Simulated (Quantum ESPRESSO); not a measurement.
Runs of Quantum ESPRESSO 7.5 on In2Au. The structure is cubic, space group Fm-3m (No. 225). The conventional cell has a = 6.502 Å, b = 6.502 Å, c = 6.502 Å, α = 90.00°, β = 90.00°, γ = 90.00°. Au (site symmetry m-3m) has 8 In at 2.82 Å as nearest neighbours. Around In (site symmetry -43m) lie 4 Au at 2.82 Å. 

| task | level | potentials or basis | cell | k mesh | cutoff (eV) | SCF threshold | symmetry | form of the LDA correlation | mesh quality | gap on the mesh (eV) | pressure (GPa) | V0 of scaled cells (Å³/atom) | B0 (GPa) |
| --- | --- | --- | --- | --- | --- | --- | --- | --- | --- | --- | --- | --- | --- |
| equation of state | PBEsol | GBRV 1.5 PBEsol | as given | 7 × 7 × 7 | 762 | 6e-10 Ry | - | - | not flagged | - | - | (a) | 62 |
| equation of state | r2SCAN | SG15 PBE 1.2 | as given | 4 × 4 × 4 | 952 | 1e-08 Ry | off | - | coarse | - | - | 23.44 | (b) |
| single point | PBEsol | GBRV 1.5 PBEsol | atoms moved at random, drawn with an rms of 0.05 Å | 7 × 7 × 7 | 762 | 6e-10 Ry | - | - | not flagged | none | 1.4 | - | - |
| single point | PBEsol | GBRV 1.5 PBEsol | as given | 7 × 7 × 7 | 762 | 6e-10 Ry | - | - | not flagged | none | 1.1 | - | - |
| band structure | PBEsol | GBRV 1.5 PBEsol | as given | 7 × 7 × 7 | 762 | 6e-10 Ry | - | - | not flagged | none | 1.1 | - | - |
| equation of state | LDA | GBRV 1.5 LDA | as given | 7 × 7 × 7 | 762 | 6e-10 Ry | - | PZ81 | not flagged | - | - | 22.57 | 71 |

Alike in all rows: no spin polarisation; smearing fermi-dirac 0.05 eV.

**Question.** Estimate the missing entries.

**Answer.** (a) 23.36; (b) 69.

Caveats: some runs use coarse meshes; the potentials were made for another functional, which shifts forces and pressure (some runs); spin-orbit coupling is left out, which moves the levels of the heavy elements (some runs).

A k mesh can miss the band edges, and the runs leave out spin-orbit coupling on Au, In.

A gap of «none» marks a metal or a gap under the smearing width.

Wall time of the runs with 3 atoms in the input: PBEsol single point (2 runs), 31 s to 3.1 min each; PBEsol band structure, 1.8 min; LDA equation of state, 3.4 min; PBEsol equation of state, 3.6 min; r2SCAN equation of state, 15 min. They ran on 2 MPI ranks of Arm Neoverse V1 or Arm Neoverse V2. Launch command of the longest: `OMP_NUM_THREADS=1 mpirun -n 2 pw.x -nk 2 -in pw.in > pw.out`. The times give a sense of scale, and aren't a controlled comparison. The hosts were shared with other jobs.
